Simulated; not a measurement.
Runs of the program on PtS2. It takes space group P-3m1 (No. 164, trigonal). The conventional cell has a = 3.543 Å, b = 3.543 Å, c = 5.039 Å, α = 90.00°, β = 90.00°, γ = 120.00°. Around Pt (site symmetry -3m) lie 6 S at 2.34 Å. S (site symmetry 3m) is surrounded by 3 Pt at 2.34 Å.

```tsv
task	level	cell	k mesh	points for each segment of the path	gap on the mesh (eV)	pressure (GPa)	relaxed volume (Å³/atom)	largest force (eV/Å)
relaxation of cell and atoms	PBEsol+D4	relaxed	9 × 9 × 5	-	-	0.0	16.44	-
relaxation of cell and atoms	RPBE+D3(BJ)	relaxed	9 × 9 × 5	-	-	0.0	14.15	-
relaxation of cell and atoms	PBE+D3(BJ)	relaxed	9 × 9 × 5	-	-	0.0	17.27	-
relaxation of cell and atoms	RPBE+D4	relaxed	9 × 9 × 5	-	-	0.0	(b)	-
relaxation of cell and atoms	HSE06	relaxed	6 × 6 × 4	-	2.79	0.0	(a)	-
band structure	PBE0	as given	6 × 6 × 4	4	(c)	7.0	-	0.89
relaxation of cell and atoms	PBE0	relaxed	6 × 6 × 4	-	3.50	0.0	23.60	-
band structure	HSE06	as given	6 × 6 × 4	4	1.67	7.0	-	0.89
relaxation of cell and atoms	PBE+D4	relaxed	9 × 9 × 5	-	-	0.0	17.36	-
relaxation of cell and atoms	PBEsol+D3(BJ)	relaxed	9 × 9 × 5	-	-	0.0	16.07	-
```

Alike in all rows: potentials or basis built-in PAW; no spin polarisation; cutoff (eV) 420; smearing fermi-dirac 0.05 eV.

Question: Fill in the values left out.

Answer: (a) 23.47; (b) 16.34; (c) 2.33.

Caveats: the plane-wave basis is chosen anew once the cell has moved, so the energies of steps on either side of that aren't comparable (some runs); the PAW data sets come from PBE, with cores solved anew for the run's functional, which leaves a small shift of forces and pressure (some runs); spin-orbit coupling is left out, which moves the levels of the heavy elements (some runs); the volume moved by over 15 % (some runs); this functional lacks dispersion, which binds the layers, so the pressure and a relaxed spacing across them are unreliable, and here the layers came unbound (some runs); the thresholds are loose for stress (some runs); the volume moved by -23 % from the deposited cell, more than functionals usually miss (some runs).

A k mesh can miss the band edges, and the runs leave out spin-orbit coupling on Pt.

Cost: 10 timed runs behind this (inputs of 3 atoms) took 8.3 s to 4.2 min of wall time each (median 12 s), on 2 threads of various AMD EPYC, Arm Neoverse and Intel Xeon processors, plus one NVIDIA H100 GPU for 3 of the runs. Among them: PBE+D3(BJ) cell relaxation, 8.3 s on 2 threads; PBEsol+D3(BJ) cell relaxation, 9.6 s on 2 threads; RPBE+D4 cell relaxation, 11 s on 2 threads; RPBE+D3(BJ) cell relaxation, 12 s on 2 threads; PBE0 band structure, 3.7 min on 2 threads; HSE06 cell relaxation, 4.2 min on one NVIDIA H100 GPU, with 2 threads. Each time covers all that its run computed. The hosts were shared with other jobs. The program was a development build.
